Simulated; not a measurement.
## Structures of Te₃As₂: which is lowest?

Plane-wave DFT with scalar-relativistic PAW potentials, cutoff 420 eV, Γ-centred meshes chosen by cell and gap, Gaussian smearing with energies taken to zero width. Every cell was relaxed (cell and atoms) in a run of its own, within the symmetry of its start. Functional: PBEsol.

Relaxed structures (starts from databases or built by putting these elements on another compound's sites):
A. C2/m, 10 atoms in the computed cell, a = 14.142 Å, b = 4.025 Å, c = 9.742 Å, β = 96.1°; sites (symmetry × multiplicity) Te m × 4 + m × 4 + m × 4, As m × 4 + m × 4; start: database
B. R-3m, 5 atoms in the computed cell, a = 4.045 Å, c = 28.571 Å; sites (symmetry × multiplicity) As 3m × 6, Te -3m × 3 + 3m × 6; start: built

Problem. Rank them by energy. Could pressure change the order?

Solution.
| structure | group | E − E(lowest) (meV/atom) | V (Å³/atom) | gap on mesh (eV) |
| --- | --- | --- | --- | --- |
| B | R-3m | 0.0 | 26.99 | 0.11 |
| A | C2/m | 2.0 | 27.57 | 0.25 |

B is lowest, 2 meV/atom under A. The lowest is also the densest of these, so pressure wouldn't bring one of the others in at first order. Other structures may lie lower than all of these, and vibrations aren't counted.

Spin-orbit coupling is left out, which matters for the bands of heavy elements.

One of the runs behind this, the PBEsol cell relaxation (5 atoms in its input), needed 78 s on one thread of virtual AMD Turin (Zen 5), with a peak memory of 1.1 GiB. Command: `dft run input.yaml --threads 1 --pin off --max-ram 2560MiB --backend cpu --events-out ev --progress --plain --runs-dir out`. The host was shared, and the program was a development build.
